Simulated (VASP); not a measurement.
## BaO2: relaxation of cell and atoms with optB86b-vdW

The system is BaO2.

```xyz
3
Lattice="-1.9008 1.9008 3.3893 1.9008 -1.9008 3.3893 1.9008 1.9008 -3.3893" Properties=species:S:1:pos:R:3 pbc="T T T"
Ba    0.0000    0.0000    0.0000
O     0.0000    0.0000    4.1302
O     0.0000    0.0000    2.6484
```

* Program: VASP 6.6.1
* Task: relaxation of cell and atoms
* Functional: optB86b-vdW
* Potentials or basis: VASP PAW PBE potentials, release 64 (Ba_sv, O)
* Cutoff: 600 eV
* k mesh: 10 × 10 × 10
* Occupations: fermi-dirac, width 0.05 eV
* Spin: no spin polarisation
* Further INCAR settings: ALGO = Normal; EDIFF = 1e-07; IBRION = 2; EDIFFG = -0.005; NSW = 40; ISIF = 3

```yaml
Relaxed_volume: 16.80 Å³/atom
Relaxed_cell: a = 4.381 Å, b = 4.381 Å, c = 4.381 Å, α = 128.25°, β = 128.25°, γ = 76.22°
Space_group_after_relaxing_to_0.05_Å: I4/mmm (No. 139)
Energy_gained_by_relaxing: 5.0 meV/atom
Ionic_steps: 10
Pressure_after_relaxing: 0.0 GPa
Band_gap_on_the_k_mesh: 2.29 eV, direct
```

Step by step:
```csv
step,energy change (eV),largest force (eV/Å),pressure (GPa),volume (Å³)
1,0.0000,0.4221,2.80,48.98
2,0.0131,1.0004,-2.07,51.03
3,-0.0118,0.2192,0.69,49.79
4,-0.0147,0.0267,-0.13,50.47
5,-0.0147,0.0303,-0.12,50.45
6,-0.0149,0.0110,0.03,50.40
7,-0.0150,0.0315,0.10,50.37
8,-0.0150,0.0453,-0.03,50.40
9,-0.0150,0.0050,0.04,50.38
10,-0.0150,0.0019,0.01,50.41
```

Final structure:
```cif
data_structure
_symmetry_space_group_name_H-M 'P 1'
_symmetry_Int_Tables_number 1
_cell_length_a 4.3811
_cell_length_b 4.3811
_cell_length_c 4.3811
_cell_angle_alpha 128.248
_cell_angle_beta 128.248
_cell_angle_gamma 76.224
_cell_volume 50.41
loop_
_atom_site_label
_atom_site_type_symbol
_atom_site_fract_x
_atom_site_fract_y
_atom_site_fract_z
_atom_site_occupancy
Ba1 Ba 0.00000 0.00000 0.00000 1
O1 O 0.60919 0.60919 0.00000 1
O2 O 0.39081 0.39081 0.00000 1
```

Levels at points of the mesh, in eV from the valence-band top:
| k point | band 9 | band 10 | band 11 | band 12 | band 13 | band 14 |
| --- | --- | --- | --- | --- | --- | --- |
| (0.00, 0.00, 0.00) | -3.28 | -1.10 | -1.10 | 3.37 | 4.69 | 4.85 |
| (0.50, 0.00, 0.00) | -4.35 | -0.43 | -0.30 | 2.98 | 5.01 | 5.99 |
| (0.50, 0.50, 0.00) | -2.96 | -2.18 | -0.25 | 4.57 | 6.32 | 6.63 |
| (0.50, 0.50, 0.50) | -3.30 | 0.00 | 0.00 | 2.29 | 4.06 | 5.93 |

Wall time 9.6 min on 1 thread of Intel(R) Xeon(R) 6975P-C (Granite Rapids) (shared host), peak memory 0.53 GiB.

Caveat: the PAW data sets were made with another functional, which shifts forces and pressure a little; spin-orbit coupling is left out, which moves the levels of the heavy elements. Zero-point motion and thermal expansion aren't in these numbers.
